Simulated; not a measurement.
## LaIrGe3

Level of theory: DFT, PBE with spin–orbit coupling, two-component spinors; plane waves to 420 eV with PAW datasets, 10×10×10 k-mesh, Gaussian smearing of 0.05 eV. The datasets are the program's generated set soft_2.

```xyz
5
Lattice="-2.2378 2.2378 5.0822 2.2378 -2.2378 5.0822 2.2378 2.2378 -5.0822" Properties=species:S:1:pos:R:3 pbc="T T T"
Ge    2.2378    0.0000    3.4816
Ge    0.0000    2.2378    3.4816
Ge    0.0000    0.0000    0.0057
Ir    0.0000    0.0000    2.4250
La    0.0000    0.0000    5.8837
```

The chain of runs began from a structure of the Materials Project database, expanded in volume; all values here are this work's own. Such entries can be computed or ordered models and not known phases.

The run above is the reference. The same cell was run again with other input settings; several of them aren't fit for production, so the rows show the settings' effect and aren't properties of the material.

| keys changed | outcome | ΔE (meV/atom) | P (GPa) | gap on the mesh (eV) | cell moment (μB) | largest force component (eV/Å) | SCF iterations | rough core-seconds | new warnings |
| --- | --- | --- | --- | --- | --- | --- | --- | --- | --- |
| none (reference) | converged | 0.0 | 0.0 | metal | 0.00 (no moment typed) | 0.002 | – | – | – |
| basis.ecutrho_ratio: 4 → 12; hamiltonian.xc: "pbe" → "rpbe" | converged | – | 2.2 | metal | 0.00 (no moment typed) | 0.052 | 10 | 260 | – |
| hamiltonian.hubbard: {"sites": [{"species": "Ir", "l": "d", "u_eff": 4.0}], "double_counting": "fll"} | converged | – | -0.1 | metal | 0.00 (no moment typed) | 0.111 | 11 | 500 | filled band counts differ across k points |
| hamiltonian.hubbard: {"sites": [{"species": "Ir", "l": "d", "u_eff": 3.0}], "double_counting": "fll"} | converged | – | -0.1 | metal | 0.00 (no moment typed) | 0.082 | 11 | 300 | filled band counts differ across k points |

ΔE is the energy with the smearing extrapolated to zero. It is left out where the change alters the Hamiltonian or the spin treatment. The varied runs start from atomic densities (corrected by the program's trained start where that serves), with the default search for lower states unless a row changes it.

**Question.** What happens with these changes: scf.occupations.width: 0.05 → 0.1; hamiltonian.hubbard: {"sites": [{"species": "La", "l": "f", "u_eff": 2.0}], "double_counting": "fll"}; scf.n_extra_bands: 16?

**Answer.** outcome converged, P (GPa) 0.3, gap on the mesh (eV) metal, cell moment (μB) 0.00 (no moment typed), largest force component (eV/Å) 0.021, SCF iterations 11, rough core-seconds 300, new warnings filled band counts differ across k points.

1 further run (cut off, refused for memory, with changed atoms or starts, or in doubt) is left out.

Hardware for the timed runs behind this: 4 threads of Arm Neoverse V2. The hosts were shared with other jobs. The program was a development build.
